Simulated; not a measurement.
The system is HgI2.

```
Hg I
1.0
     2.36680   -3.70415    0.00000
     2.36680    3.70415    0.00000
     0.00000    0.00000   13.94300
Hg I
2 4
Direct
  0.34140 0.65860 0.50390
  0.65860 0.34140 0.00390
  0.59310 0.40690 0.37110
  0.40690 0.59310 0.87110
  0.08940 0.91060 0.63680
  0.91060 0.08940 0.13680
```

Base run:

| Property | Result |
| --- | --- |
| Program | unnamed code |
| Functional | r2SCAN |
| Potentials or basis | all-electron LAPW, scalar-relativistic |
| Cutoff | 277 eV |
| Density cutoff | 1109 eV |
| Basis error allowed | 0.002 eV/atom |
| k mesh | 7 × 7 × 2 |
| Occupations | fermi-dirac, width 0.05 eV |
| Spin | no spin polarisation |

Its results: band gap on the k mesh 2.39 eV, indirect (least direct gap 2.57 eV); pressure 0.9 GPa; largest force 0.151 eV/Å.

Problem. The run is repeated on the same cell with these changes: functional from r2SCAN to LDA. What comes out?

Solution. Band gap on the k mesh 1.96 eV, indirect (least direct gap 2.09 eV); pressure -1.4 GPa; largest force 0.126 eV/Å.

r2SCAN gives the wider gap, since meta-GGAs in the generalised Kohn-Sham scheme recover part of the derivative discontinuity.

Caveats: spin-orbit coupling is left out, which moves the levels of the heavy elements.

A k mesh can miss the band edges.

Not every run made on this cell is shown here.

Wall times with 6 atoms in the input: LDA band structure, 3 min; r2SCAN band structure, 3.3 min. They ran on 4 threads of AMD EPYC 7R43 (Zen 3). Launch command: `dft run input.yaml --threads 4 --pin off --max-ram 12288MiB --backend cpu --events-out ev --progress --plain --runs-dir out`. The times give a sense of scale, and aren't a controlled comparison. The hosts were shared, so the times are rough. The program was a development build.
